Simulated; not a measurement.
CoSn (P6/mmm): electronic heat capacity and spin susceptibility from the density of states

Level of theory: DFT PBEsol, scalar-relativistic, plane waves, PAW.

Cutoff 420 eV; k points 12×12×8 on the computed 6-atom cell (Γ-centred); Gaussian smearing, width 0.10 eV; no spin polarisation.

Relaxed cell: P6/mmm, a = 5.220 Å, b = 5.220 Å, c = 4.168 Å, α = 90.00°, β = 90.00°, γ = 120.00°, 6 atoms in the primitive cell. Whether it is the stable form of this composition wasn't checked.

The density of states at the Fermi level is 3.109 states/eV in the cell of 6 atoms (3 formula units; both spins, tetrahedra on a 18×18×12 mesh).

Question: What Sommerfeld coefficient and Pauli susceptibility does this give?

Answer: Per formula unit N(E_F) = 1.036 states/eV. γ = (π²/3) k_B² N(E_F) N_A = 2.357 mJ/(mol K²) per state/eV, so γ = 2.4 mJ/(mol K²), a mole of formula units. χ_P = μ_B² N(E_F) N_A = 3.23×10⁻⁵ emu/mol per state/eV gives 3.4×10⁻⁵ emu/mol. This is the bare band result: a measured γ of the same phase is as a rule larger by a factor 1 + λ from phonons and spin fluctuations, the spin part of χ is larger by the Stoner factor, and a measured χ also holds orbital and core terms. N(E_F) at one energy is sensitive to the mesh where the density of states has sharp peaks.

A ferromagnetic start lost its moments in a first run, so spin was left out; other magnetic orders weren't tried.

Cost: 1 run of about 1.6 core-minutes, on Intel Xeon 6975P-C (Granite Rapids) (shared hosts).